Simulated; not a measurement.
## Calculated quadrupolar parameters for TlF

The cell is a Materials Project structure (computed, not necessarily an observed phase).

```
Tl F
1.0
     3.68893    0.00000    0.00000
     0.00000    3.68893    0.00000
     0.00000    0.00000    6.22358
Tl F
2 2
Cartesian
  0.0000 1.8445 4.6314
  1.8445 0.0000 1.5922
  1.8445 0.0000 5.3786
  0.0000 1.8445 0.8450
```

Sites (sets of like atoms) are named by element and the number of their first atom in this list.

The numbers come from a DFT calculation (PBE, plane waves and PAW, scalar-relativistic, 420 eV cutoff, Γ-centred 5×5×3 k-points, Fermi–Dirac smearing 0.02 eV).

C_Q = eQV_zz/h, which is 24.18 MHz for Q = 1 b and V_zz = 10²¹ V/m²; η = (V_xx − V_yy)/V_zz.

(1) Which values are expected at the nuclei?

## Answers

(1) 

```tsv
site	atoms (order as listed)	first shell	V_xx, V_yy, V_zz (10²¹ V/m²)	η	C_Q (MHz)
Tl	1, 2	5 F at 2.44–2.71 Å	6.74, 6.74, -13.48	0.00	–
F	3, 4	5 Tl at 2.44–2.71 Å	-0.44, -0.44, 0.88	0.00	–
```

An axis of threefold or higher order runs through Tl and F, so V_zz lies along it and η is zero.

Tl, F have no stable isotope with a ground-state quadrupole moment in the table, so no C_Q is given.

Spin–orbit coupling is left out, which by the program's warning shifts gradients at and beside heavy atoms such as Tl by some per cent, and by up to a factor of two.

The run took 3.9 s of wall time (3.9 s of CPU time) and 0.37 GiB at its peak, on 1 thread of Arm Neoverse V1 (aarch64; 8 cores open to the job, memory cap 3.0 GiB, no GPU), a shared host with a load of 0.3 a core.
